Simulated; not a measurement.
Crystal: GdB2.

```
Gd B
1.0
     3.30203    0.00000    0.00000
    -1.65102    2.85964    0.00000
     0.00000    0.00000    3.94602
Gd B
1 2
Cartesian
  0.0000 0.0000 0.0000
  0.0000 1.9064 1.9730
  1.6510 0.9532 1.9730
```

The cell comes from a database or a generator and needn't be the stable form of this composition.

* Program: an electronic-structure code
* Task: relaxation of cell and atoms
* Functional: LDA
* Potentials or basis: built-in PAW
* Cutoff: 420 eV (not typed: the program's choice for these potentials)
* k mesh: 9 × 9 × 7
* Occupations: fermi-dirac, width 0.05 eV
* Spin: collinear spin, ferromagnetic start
* Starting moments: [7.0, 0.0, 0.0] μB
* Hubbard terms: Gd f U = 8 eV

At the start: volume 12.42 Å³/atom.

Problem. How do energy, volume and symmetry change on relaxing?

Solution. It ends after 8 steps and the volume is 11.89 Å³/atom (-4.3 %); space group P6/mmm (No. 191, to 0.05 Å); moment 7.31 μB per cell.

Step by step:
| step | energy change (eV) | largest force (eV/Å) | volume (Å³) |
| --- | --- | --- | --- |
| 1 | 0.0000 | 0.0000 | 37.26 |
| 2 | -0.0340 | 0.0000 | 35.56 |
| 3 | -0.0360 | 0.0000 | 35.67 |
| 4 | -0.0360 | 0.0000 | 35.67 |
| 5 | -0.0346 | 0.0000 | 35.67 |
| 6 | -0.0346 | 0.0000 | 35.66 |
| 7 | -0.0346 | 0.0000 | 35.66 |
| 8 | -0.0346 | 0.0000 | 35.66 |

Final structure:
```
Gd B
1.0
     3.25312    0.00000    0.00000
    -1.62656    2.81728    0.00000
     0.00000    0.00000    3.89059
Gd B
1 2
Direct
  0.00000 0.00000 0.00000
  0.33333 0.66667 0.50000
  0.66667 0.33333 0.50000
```

Caveat: the magnetic or orbital state may not be the lowest; the plane-wave basis is chosen anew once the cell has moved, so the energies of steps on either side of that aren't comparable; a cell with one magnetic atom can't hold antiferromagnetic order, which such compounds often take; the PAW data sets come from PBE, with cores solved anew for the run's functional, which leaves a small shift of forces and pressure.

Cost: the LDA+U cell relaxation behind this (3 atoms in its input) took 27 s (wall time) on 2 threads of Arm Neoverse V1, with a peak memory of 0.43 GiB. Launch command: `dft run input.yaml --threads 2 --pin off --max-ram 5632MiB --backend cpu --events-out ev --progress --plain --runs-dir out`. The host was shared, so the time is rough. The program was a development build.
